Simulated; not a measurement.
Crystal: Ba2CoWO6.

```xyz
10
Lattice="0.0000 4.0540 4.0540 4.0540 0.0000 4.0540 4.0540 4.0540 0.0000" Properties=species:S:1:pos:R:3 pbc="T T T"
W     4.0540    4.0540    4.0540
Ba    6.0810    6.0810    6.0810
Ba    2.0270    2.0270    2.0270
Co    0.0000    0.0000    0.0000
O     4.0540    4.0540    5.9796
O     4.0540    4.0540    2.1283
O     4.0540    5.9796    4.0540
O     5.9796    4.0540    4.0540
O     4.0540    2.1283    4.0540
O     2.1283    4.0540    4.0540
```

Program: an electronic-structure code. Alike in all runs: task single point; level PBEsol; potentials or basis built-in PAW; spin collinear, ferromagnetic start; cell as given; k mesh 5 × 5 × 5; cutoff (eV) 420; smearing fermi-dirac 0.05 eV.

**Question.** Order these runs on this cell by their pressure, lowest first.
A. fixed moment (μB) 4.0
B. fixed moment (μB) 2.0
C. fixed moment (μB) 0.5

**Answer.** C (-6.0 GPa), B (-4.4 GPa), A (-1.9 GPa).

Caveats: the total moment is fixed, so each spin has its own Fermi level; a cell with one magnetic atom can't hold antiferromagnetic order, which such compounds often take; the PAW data sets come from PBE, with cores solved anew for the run's functional, which leaves a small shift of forces and pressure; the thresholds are loose for stress.

Run times: 3 timed runs behind this (PBEsol single point; inputs of 10 atoms) needed 4.5 to 5.7 s of wall time each, on 4 threads of Arm Neoverse V2. Launch command: `dft run input.yaml --threads 4 --pin off --max-ram 11264MiB --backend cpu --events-out ev --progress --plain --runs-dir out`. The hosts were shared, so the times are rough. The program was a development build.
